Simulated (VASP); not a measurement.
InAs: relaxation of cell and atoms with PBE

InAs:

```xyz
4
Lattice="4.3114 0.0000 0.0000 -2.1557 3.7338 0.0000 0.0000 0.0000 7.0888" Properties=species:S:1:pos:R:3 pbc="T T T"
In    0.0000    2.4892    0.0042
In    2.1557    1.2446    3.5486
As    0.0000    2.4892    2.6577
As    2.1557    1.2446    6.2021
```

Measurements of this composition are mostly on another form, of space group No. 216.

```json
{
  "Program": "VASP 6.6.1",
  "Task": "relaxation of cell and atoms",
  "Functional": "PBE",
  "Potentials or basis": "VASP PAW PBE potentials, release 64 (In_d, As)",
  "Cutoff": "600 eV",
  "k mesh": "7 × 7 × 4",
  "Occupations": "fermi-dirac, width 0.05 eV",
  "Spin": "no spin polarisation",
  "Further INCAR settings": "ALGO = Normal; EDIFF = 1e-07; IBRION = 2; EDIFFG = -0.005; NSW = 60; ISIF = 3"
}
```

```
Relaxed volume                         : 29.64 Å³/atom
Relaxed cell                           : a = 4.368 Å, b = 4.368 Å, c = 7.177 Å, α = 90.00°, β = 90.00°, γ = 120.00°
Space group after relaxing (to 0.05 Å) : P6_3mc (No. 186)
Energy gained by relaxing              : 6.8 meV/atom
Ionic steps                            : 5
Pressure after relaxing                : 0.0 GPa
Largest force after relaxing           : 0.003 eV/Å
Band gap on the k mesh                 : none (metal or under the smearing width)
```

Forces in eV/Å, atoms in the order of the input:
```
In   0.000  0.000 -0.003
In   0.000  0.000 -0.003
As   0.000  0.000  0.003
As   0.000  0.000  0.003
```

Step by step:
| step | energy change (eV) | largest force (eV/Å) | pressure (GPa) | volume (Å³) |
| --- | --- | --- | --- | --- |
| 1 | 0.0000 | 0.0087 | 2.04 | 114.11 |
| 2 | -0.0239 | 0.0125 | -0.64 | 120.21 |
| 3 | -0.0273 | 0.0074 | 0.01 | 118.56 |
| 4 | -0.0273 | 0.0077 | -0.03 | 118.65 |
| 5 | -0.0273 | 0.0033 | 0.00 | 118.56 |

Final structure:
```
CELL_PARAMETERS angstrom
4.36753 0.00000 0.00000
-2.18377 3.78239 0.00000
0.00000 0.00000 7.17706
ATOMIC_POSITIONS crystal
In 0.33333 0.66667 0.00058
In 0.66667 0.33333 0.50058
As 0.33333 0.66667 0.37492
As 0.66667 0.33333 0.87492
```

Levels at points of the mesh, in eV from the Fermi level:
```tsv
k point	band 15	band 16	band 17	band 18	band 19	band 20	band 21	band 22
(0.00, 0.00, 0.00)	-0.98	-0.56	-0.12	-0.02	-0.02	0.58	3.70	3.70
(0.00, 0.00, 0.50)	-0.55	-0.55	-0.55	-0.55	1.09	1.09	4.32	4.32
```

It took 2.1 min on 1 thread of Intel(R) Xeon(R) 6975P-C (Granite Rapids) (shared host), peak memory 0.31 GiB.

Caveat: this crystal is a semiconductor, whose small gap the functional closes, so the metal is an error of the method.
